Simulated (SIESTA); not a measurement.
Runs of SIESTA 5.4.2 on CaC2. Symmetry: I4/mmm, No. 139, tetragonal system. Conventional cell: a = 3.869 Å, b = 3.869 Å, c = 6.404 Å, α = 90.00°, β = 90.00°, γ = 90.00°. Ca (site symmetry 4/mmm) is surrounded by 10 C at 2.58 to 2.81 Å. Around C (site symmetry 4mm) lie 1 C at 1.25 Å. The cell comes from a database or a generator and needn't be the stable form of this composition.

```tsv
task	level	potentials or basis	cell	gap on the mesh (eV)	pressure (GPa)	V0 of scaled cells (Å³/atom)	B0 (GPa)	largest force (eV/Å)
band structure	LDA	PseudoDojo 0.4 standard (LDA files), DZP (energy shift 0.003 Ry; two zetas on semicore shells; d shell added on Ca)	as given	1.22	-0.8	-	-	(a)
band structure	PBEsol	PseudoDojo 0.4 standard (PBEsol files), DZP (energy shift 0.003 Ry; two zetas on semicore shells; d shell added on Ca)	as given	1.24	2.4	-	-	3.51
equation of state	PBEsol	PseudoDojo 0.4 standard (PBEsol files), DZP (energy shift 0.003 Ry; two zetas on semicore shells; d shell added on Ca)	as given	-	-	16.38	91	-
single point	PBEsol	PseudoDojo 0.4 standard (PBEsol files), DZP (energy shift 0.003 Ry; two zetas on semicore shells; d shell added on Ca)	as given	1.24	2.4	-	-	3.51
single point	PBEsol	PseudoDojo 0.4 standard (PBEsol files), DZP (energy shift 0.003 Ry; two zetas on semicore shells; d shell added on Ca)	atoms moved at random, drawn with an rms of 0.05 Å	1.23	2.1	-	-	3.29
equation of state	LDA	PseudoDojo 0.4 standard (LDA files), DZP (energy shift 0.003 Ry; two zetas on semicore shells; d shell added on Ca)	as given	-	-	15.85	(b)	-
```

Alike in all rows: no spin polarisation; k mesh 10 × 10 × 10; smearing fermi-dirac 0.05 eV; grid cutoff 800 Ry; energy shift 0.003 Ry.

Task: Fill in the values left out.

Result: (a) 2.96; (b) 97.

Caveats: the basis of atomic orbitals isn't converged, which shifts pressures, moduli and gaps; forces of over 1 eV/Å show positions far from the minimum, so gaps and moduli don't describe the material at rest (some runs); the cell was scaled at fixed shape and fractional positions, which overstates the stiffness of a crystal with free parameters, most of all of layers and chains (some runs).

A k mesh can miss the band edges.

Wall time of the runs with 3 atoms in the input: PBEsol single point (2 runs), 53 to 58 s each; PBEsol band structure, 3.6 min; LDA band structure, 3.6 min; PBEsol equation of state, 6.3 min; LDA equation of state, 24 min. They ran on one thread of various AMD EPYC and Intel Xeon processors. This isn't a like-for-like benchmark. The hosts were shared with other jobs, which can slow a run.
